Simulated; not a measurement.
The cell is a 16-atom cell of CsSb (P2_12_12_1) from a materials database; cell and atoms were relaxed with r2SCAN. It is orthorhombic, P2_12_12_1 (No. 19); a = 7.450 Å, b = 7.723 Å, c = 13.441 Å in the conventional setting, 48.33 Å³ an atom. Cs has 7 Sb at 3.84–4.43 Å; Cs has 5 Sb at 3.82–3.99 Å; Sb has 2 Sb at 2.87–2.89 Å and 7 Cs at 3.82–4.43 Å; Sb has 2 Sb at 2.87–2.89 Å and 5 Cs at 3.84–4.16 Å.

```
CELL_PARAMETERS angstrom
7.44999 0.00000 0.00000
0.00000 7.72282 0.00000
0.00000 0.00000 13.44056
ATOMIC_POSITIONS crystal
Cs 0.59274 0.89463 0.58365
Cs 0.82510 0.33610 0.71764
Cs 0.40726 0.39463 0.91635
Cs 0.32510 0.16390 0.28236
Cs 0.09274 0.60537 0.41635
Cs 0.90726 0.10537 0.08365
Cs 0.17490 0.83610 0.78236
Cs 0.67490 0.66390 0.21764
Sb 0.58945 0.43385 0.47026
Sb 0.08945 0.06615 0.52974
Sb 0.67601 0.82307 0.88689
Sb 0.41055 0.93385 0.02974
Sb 0.32399 0.32307 0.61311
Sb 0.82399 0.17693 0.38689
Sb 0.91055 0.56615 0.97026
Sb 0.17601 0.67693 0.11311
```

3 runs of the program on this cell differ in the functional (and in the settings that go with it). Levels are in eV from each run's valence top; v1 is the last filled band, c1 the first empty one.

Run A, mean stress -0.2 GPa (compression positive):
```
point     v5     v3     v1    c1    c2    c3
    X  -0.94  -0.80  -0.55  2.55  2.55  2.74
    S  -0.97  -0.61  -0.55  2.60  2.60  2.62
    Y  -0.62  -0.41  -0.11  2.12  2.12  2.68
    Z  -0.73  -0.48  -0.01  2.08  2.08  2.51
```

Run B, mean stress -0.1 GPa (compression positive):
```
point     v5     v3     v1    c1    c2    c3
    X  -0.93  -0.78  -0.56  1.88  1.88  2.07
    S  -0.95  -0.61  -0.56  1.93  1.93  1.95
    Y  -0.63  -0.42  -0.12  1.46  1.46  2.01
    Z  -0.74  -0.49  -0.01  1.41  1.41  1.85
```

Run C, mean stress 0.0 GPa (compression positive):
```
point     v5     v3     v1    c1    c2    c3
    X  -0.89  -0.75  -0.56  1.54  1.54  1.74
    S  -0.90  -0.61  -0.57  1.59  1.59  1.61
    Y  -0.62  -0.45  -0.12  1.14  1.14  1.67
    Z  -0.73  -0.49  -0.01  1.09  1.09  1.55
```

Q: Match the runs to r2SCAN, HSE06, PBE0.

A: A is PBE0, B is HSE06, C is r2SCAN. In order of the gap: r2SCAN 0.81, HSE06 1.11, PBE0 1.77 eV.

Calculated for a static, non-magnetic cell.

Spin-orbit coupling is left out, which matters wherever the heavy atoms make up the band edges.

The program warns that its thresholds are loose for a hybrid's stress.

The meshes of the hybrids are coarse, so their gaps aren't converged to the digits shown.

Wall time of the runs with 16 atoms in the input: r2SCAN single point, 25 s; PBE band structure, 37 s; PBE relaxation, 72 s; r2SCAN relaxation, 1.9 min; PBE0 single point, 3.5 min; HSE06 single point, 3.7 min. They ran on one NVIDIA H100 GPU, with 2 threads of AMD EPYC 7R13 (Zen 3). This isn't a like-for-like benchmark. The hosts were shared, and the program was a development build.
